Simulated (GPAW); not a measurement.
Runs of GPAW 26.7.0 on HoBi. It takes space group Fm-3m (No. 225, cubic). The conventional cell has a = 6.228 Å, b = 6.228 Å, c = 6.228 Å, α = 90.00°, β = 90.00°, γ = 90.00°. Bi (site symmetry m-3m) is surrounded by 6 Ho at 3.11 Å. Ho (site symmetry m-3m) has 6 Bi at 3.11 Å as nearest neighbours. 

```tsv
task	level	potentials or basis	spin	U	k mesh	maxiter	band path	band points	spin axis theta (degrees)	spin axis phi (degrees)	other keys	pressure (GPa)	moment (μB)	V0 of scaled cells (Å³/atom)	B0 (GPa)
band structure	vdW-DF2	GPAW PAW data sets (gpaw-data 1.2.1), pw	collinear, ferromagnetic start, SOC	-	5 × 5 × 5	150	GXWKGLUWLK,UX	80	90	0	-	-	(a)	-	-
equation of state	LDA	JTH PAW 2.0, LDA, pw	collinear, ferromagnetic start	-	5 × 5 × 5	150	-	-	-	-	-	-	-	(b)	54
equation of state	PBE+D3(BJ)	GPAW PAW data sets (gpaw-data 1.2.1), pw	collinear, ferromagnetic start	-	5 × 5 × 5	150	-	-	-	-	-	-	-	31.49	47
single point	PBE	GPAW PAW data sets (gpaw-data 1.2.1), pw	collinear, ferromagnetic start	-	10 × 10 × 10	60	-	-	-	-	several, not listed	4.3	3.71	-	-
band structure	PBE+U	GPAW PAW data sets (gpaw-data 1.2.1), pw	collinear, ferromagnetic start	Ho f U = 5 eV	5 × 5 × 5	150	GXWKGLUWLK,UX	60	-	-	-	3.6	3.99	-	-
```

Alike in all rows: cell as given; cutoff (eV) 800; smearing fermi-dirac 0.05 eV.

Problem. Fill in the values left out.

Solution. (a) 3.62; (b) 29.85.

Caveats: one-centre terms of the f shell are cut off; the magnetic or orbital state may not be the lowest; without U or exact exchange the f levels are misplaced, which can close gaps and shift moments and volumes (some runs); spin-orbit coupling was added after a scalar SCF, so levels and gaps hold it while energy, forces, pressure and moments don't (some runs); the PAW data sets were made with another functional, which shifts forces and pressure a little (some runs).

Wall times with 2 atoms in the input: PBE+U band structure, 5.5 min; PBE single point, 6.1 min; vdW-DF2 band structure, 6.1 min; PBE+D3(BJ) equation of state, 10 min; LDA equation of state, 11 min. They ran on one thread of Arm Neoverse V1. This isn't a like-for-like benchmark. The hosts were shared, so the times are rough.
